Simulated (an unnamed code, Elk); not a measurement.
LaZn: levels along high-symmetry lines

```xyz
2
Lattice="3.7562 0.0000 0.0000 0.0000 3.7562 0.0000 0.0000 0.0000 3.7562" Properties=species:S:1:pos:R:3 pbc="T T T"
La    0.0000    0.0000    0.0000
Zn    1.8781    1.8781    1.8781
```

Atoms are numbered in the order listed.

Structure from Materials Project entry mp-2615 (possibly hypothetical), not relaxed further.

No spin–orbit coupling, which matters for the heavy atoms here.

Theory: DFT, TB-mBJ exchange potential with LDA correlation, all-electron APW+lo, Dirac cores, scalar-relativistic bands (Elk 11.2.3 with local patches).

Settings: a Γ-centred 8×8×8 k mesh, Fermi–Dirac smearing of 0.0544 eV, R·Kmax = 8 on the mean sphere radius, lmax = 10, no spin polarisation; local orbitals for empty d or f shells were added to the species files; the unnamed code's LAPW agrees with Elk's plain run of this crystal in finding no gap (where the two part, Elk's levels and gaps are left out).

Points in fractions of the reciprocal vectors of this cell: Γ (0, 0, 0), X (0, 0.5, 0), M (0.5, 0.5, 0), R (0.5, 0.5, 0.5). The path joins them by straight lines in the order Γ–X–M–Γ–R–X–R–M; legs that retrace an earlier one aren't tabulated. Energies are in eV from the Fermi level.

Is there a gap?

none: with an odd electron count and no spin polarisation the bands can't all be full, a metal in this set-up (spin order or a larger cell could open a gap).

List the levels between -20 and 9 eV at the symmetry points.


Γ: -16.37 (×3), -7.57 (×2), -7.43 (×3), -5.75, -0.39 (×2), 1.35 (×3), 1.40 (×3), 1.64, 4.35 (×3), 5.60 (×3)
X: -17.16, -16.30 (×2), -7.53, -7.43 (×2), -7.42, -7.42, -3.04, -2.35, 0.16, 1.14, 1.20 (×2), 1.38, 1.47 (×2), 1.60, 1.73 (×2), 4.56, 6.11, 7.59
M: -17.01 (×2), -16.22, -7.53, -7.52, -7.49 (×2), -7.35, -4.01, 0.41, 0.47 (×2), 1.32, 1.44 (×2), 1.70, 1.76, 2.11 (×2), 2.57 (×2), 5.99, 6.04, 7.18, 8.79
R: -16.91 (×3), -7.43 (×3), -7.35 (×2), -2.03 (×3), -1.27, 1.46 (×3), 1.66 (×3), 2.35, 6.24 (×2), 7.18 (×3)

Wall-clock times with 2 atoms in the input: unnamed code, 13 s on one thread (processor not recorded). Some hosts were shared with other jobs. The unnamed code was a development build.
